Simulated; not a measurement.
A run of the program:

File input.yaml:

```yaml
crystal:
  lattice:
    - [4.1521, 0.0, 0.0]
    - [-2.07605, 3.5958240791, 0.0]
    - [0.0, 0.0, 5.6719]
  atoms:
    - { symbol: Te, position: [0.669435, 0.337275, 0.748934] }
    - { symbol: Te, position: [0.335467, 0.667464, 0.243508] }
    - { symbol: Pd, position: [0.015285, 0.011723, 0.508757] }
    - { symbol: Pd, position: [-0.013587, 0.004649, 0.000515] }
hamiltonian:
  xc: pbesol
  pseudopotentials: { kind: paw }
kpoints:
  mp_grid: { grid: [7, 7, 5] }
scf:
  occupations: { method: fermi_dirac, width: 0.05 }
output:
  forces: true
  stress: true
  eigenvalues: true
```

Potentials or basis: built-in PAW.

Launch:

```console
$ dft run input.yaml --threads 2 --pin off --max-ram 5632MiB --backend cpu --events-out ev --progress --plain --runs-dir out
```

Hardware: 2 threads of AMD EPYC 7R13 Processor (Zen 3) (shared host).

Problem. How long does it take, and how much memory?

Solution. It took 15 s on 2 threads of AMD EPYC 7R13 Processor (Zen 3) (shared host), peak memory 0.6 GiB. Counts: scf iterations 6, plane waves 1645, k points 123, bands 41.
